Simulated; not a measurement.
TaSeS under changes of volume

One of the cells (21.778 Å³/atom); the others are scaled copies at fixed shape and fractional positions:

```
Ta Se S
1.0
     3.43333    0.00000    0.00000
    -1.71666    2.97335    0.00000
     0.00000    0.00000    6.39995
Ta Se S
1 1 1
Cartesian
  0.0000 0.0000 0.0678
  1.7167 0.9911 4.7610
  0.0000 1.9822 1.5712
```

The cell comes from a database or a generator and needn't be the stable form of this composition.

```yaml
Program: an electronic-structure code
Functional: PBE
Potentials_or_basis: all-electron LAPW, scalar-relativistic
Cutoff: 289 eV (chosen from the basis error)
Basis_error_allowed: 0.001 eV/atom
k_mesh: 9 × 9 × 4
Occupations: fermi-dirac, width 0.05 eV
Spin: no spin polarisation
```

| volume (Å³/atom) | energy over the lowest point (meV/atom) | pressure (GPa) | largest force (eV/Å) |
| --- | --- | --- | --- |
| 20.471 | 27.38 | 7.4 | 0.793 |
| 20.907 | ? | ? | ? |
| 21.342 | 2.25 | 2.0 | 0.133 |
| 21.778 | 0.00 | -0.3 | 0.162 |
| 22.213 | 3.72 | -2.4 | 0.432 |
| 22.649 | 12.84 | -4.3 | 0.685 |
| 23.085 | 26.80 | -6.0 | 0.919 |

Question: What does the run at 20.907 Å³/atom give?

Answer: Energy over the lowest point 11.14 meV/atom; pressure 4.6 GPa; largest force 0.450 eV/Å.

Worked out: A Birch-Murnaghan fit of order 3 (a polynomial in V^(-2/3)) to the other rows has its minimum at 21.72 Å³/atom with B0 = V·E''(V) = 111 GPa and B' = 4.2 at fixed shape and positions, which overstates the stiffness. It gives 11.11 meV/atom at 20.907 Å³/atom, against the run's 11.14, and -dE/dV = 4.6 GPa, against 4.6.

Energies are extrapolated to zero smearing.

Caveats: this functional lacks dispersion, which binds the layers, so the pressure and a relaxed spacing across them are unreliable.

Time and hardware: 7 timed runs behind this (PBE single point; inputs of 3 atoms) took 36 to 40 s of wall time each (median 39 s), on 2 threads of Arm Neoverse V2. Launch command: `dft run input.yaml --threads 2 --pin off --max-ram 6144MiB --backend cpu --events-out ev --progress --plain --runs-dir out`. The hosts were shared, and the program was a development build.
